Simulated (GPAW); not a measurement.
**TaS2 in GPAW: the effect of target pressure**

The system is TaS2.

```xyz
6
Lattice="3.3385 0.0000 0.0000 -1.6693 2.8912 0.0000 0.0000 0.0000 12.5511" Properties=species:S:1:pos:R:3 pbc="T T T"
Ta    0.0000    0.0000    9.4133
Ta    0.0000    0.0000    3.1378
S     0.0000    1.9275    4.6874
S     1.6693    0.9637   10.9630
S     1.6693    0.9637    7.8637
S     0.0000    1.9275    1.5881
```

The cell is a database's computed one.

Alike in all runs:

* Program: GPAW 26.7.0
* Task: relaxation of cell and atoms
* Functional: PBEsol
* Potentials or basis: PAW data sets generated in the run's folder for this functional
* Cutoff: 600 eV
* Basis: pw
* k mesh: 5 × 5 × 2
* Occupations: fermi-dirac, width 0.05 eV
* Spin: no spin polarisation

Each run relaxes the cell or the atoms first.

```tsv
target pressure	target pressure	relaxed volume (Å³/atom)
0 GPa	-	19.01
2 GPa	2 GPa	17.85
5 GPa	5 GPa	16.98
10 GPa	10 GPa	?
20 GPa	20 GPa	14.96
30 GPa	30 GPa	14.17
```

Problem. What does the run with target pressure 10 GPa give?

Solution. Relaxed volume 16.08 Å³/atom.

Worked out: A parabola through the other rows of the relaxed volume, of slope -0.196 Å³/atom per GPa there, gives 16.17 Å³/atom, against the run's 16.08.

Caveats: all runs use coarse meshes; the real-space grid changes only in steps as the cell moves; this functional lacks dispersion, which binds the layers, so the pressure and a relaxed spacing across them are unreliable; the volume moved by over 15 % at a fixed basis, so the end points are rough (some runs).

Runs at the PBE level aren't shown here.

Time and hardware: 6 timed runs behind this (PBEsol cell relaxation; inputs of 6 atoms) took 5.8 to 6.6 min of wall time each (median 6.2 min), on one thread of Arm Neoverse V2. The hosts were shared with other jobs, which can slow a run.
